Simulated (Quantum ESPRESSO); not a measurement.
# CrCuSe2 under changes of volume

One of the cells (18.890 Å³/atom); the others are scaled copies at fixed shape and fractional positions:

```
CELL_PARAMETERS angstrom
1.83800 1.06117 6.45667
-1.83800 1.06117 6.45667
0.00000 -2.12234 6.45667
ATOMIC_POSITIONS crystal
Se 0.26100 0.26100 0.26100
Se 0.73900 0.73900 0.73900
Cu 0.85600 0.85600 0.85600
Cr 0.00000 0.00000 0.00000
```

```yaml
Program: Quantum ESPRESSO 7.5
Functional: PBEsol
Potentials_or_basis: GBRV 1.5 PBEsol
Cutoff: 762 eV
Density_cutoff: 6095 eV
k_mesh: 6 × 6 × 6
Occupations: fermi-dirac, width 0.05 eV
Spin: collinear spin, ferromagnetic start
Starting_moments: "[0.0, 0.0, 0.6, 3.0] μB"
```

```csv
volume (Å³/atom),energy over the lowest point (meV/atom),pressure (GPa),moment (μB per cell)
17.757,5.23,3.0,2.96
18.134,0.27,0.9,2.98
18.512,0.00,-1.0,2.99
18.890,?,?,?
19.268,11.69,-4.1,3.00
19.646,22.81,-5.4,3.00
20.023,36.92,-6.7,3.00
```

Problem. What does the run at 18.890 Å³/atom give?

Solution. Energy over the lowest point 3.95 meV/atom; pressure -2.6 GPa; moment 3.00 μB per cell.

Worked out: A Birch-Murnaghan fit of order 3 (a polynomial in V^(-2/3)) to the other rows has its minimum at 18.34 Å³/atom with B0 = V·E''(V) = 91 GPa and B' = 4.4 at fixed shape and positions, which overstates the stiffness. It gives 3.96 meV/atom at 18.890 Å³/atom, against the run's 3.95, and -dE/dV = -2.5 GPa, against -2.6. A parabola through the other rows of the moment, of slope 0.0161 μB per Å³/atom there, gives 3.00 μB, against the run's 3.00.

Energies are extrapolated to zero smearing.

Caveats: only a ferromagnetic start was run, and an antiferromagnetic order may lie lower in energy.

Timing: 7 timed runs behind this (PBEsol single point; inputs of 4 atoms) needed 5.1 to 8.5 min of wall time each (median 7.8 min), on 2 MPI ranks of Intel Xeon Platinum 8488C (Sapphire Rapids). Launch command: `OMP_NUM_THREADS=1 mpirun -n 2 pw.x -nk 2 -in pw.in > pw.out`. The hosts were shared with other jobs.
